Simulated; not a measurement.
Input and command of a calculation (plane waves; scalar-relativistic PAW potentials unless the input names others):

```yaml
crystal:
  lattice:
    - [0.0, 2.68088001, 2.68088001]
    - [2.68088001, 0.0, 2.68088001]
    - [2.68088001, 2.68088001, 0.0]
  atoms:
    - { symbol: Ga, position: [0.0, 0.0, 0.0] }
    - { symbol: P, position: [0.75, 0.75, 0.75] }
basis:
  ecutwfc: 420
kpoints:
  mp_grid: { grid: [10, 10, 10] }
hamiltonian:
  xc: pbe
scf:
  occupations: { method: fermi_dirac, width: 0.3 }
  n_extra_bands: 0
  max_iter: 75
output:
  forces: true
  eigenvalues: true
  stress: true
```

```bash
dft run input.yaml --threads 1 --pin off --max-ram 1331MiB --backend cpu --events-out ev --progress --plain --runs-dir out
```

Task: What will the program do with this input?

Result: The program refuses it, because of too few bands (scf.n_extra_bands: not typed → 0). Also changed, but not at fault: scf.occupations: {"method": "gaussian", "width": 0.02} → {"method": "fermi_dirac", "width": 0.3}. With the sound run's settings it is accepted.

Abridged log:
```
Error: inconsistent input (scf.n_extra_bands, scf.occupations.method): n_bands = 9 leaves no empty band above the 9 bands per channel that the deck's 18 electrons occupy, and the occupations search for the Fermi level (a smearing at a finite width, or tetrahedra): a level found among occupied bands alone can fill a metal as an insulator; raise scf.n_extra_bands until at least 10 bands are solved (omitted, it auto-derives to 14) (see scf.n_extra_bands in the input reference)
```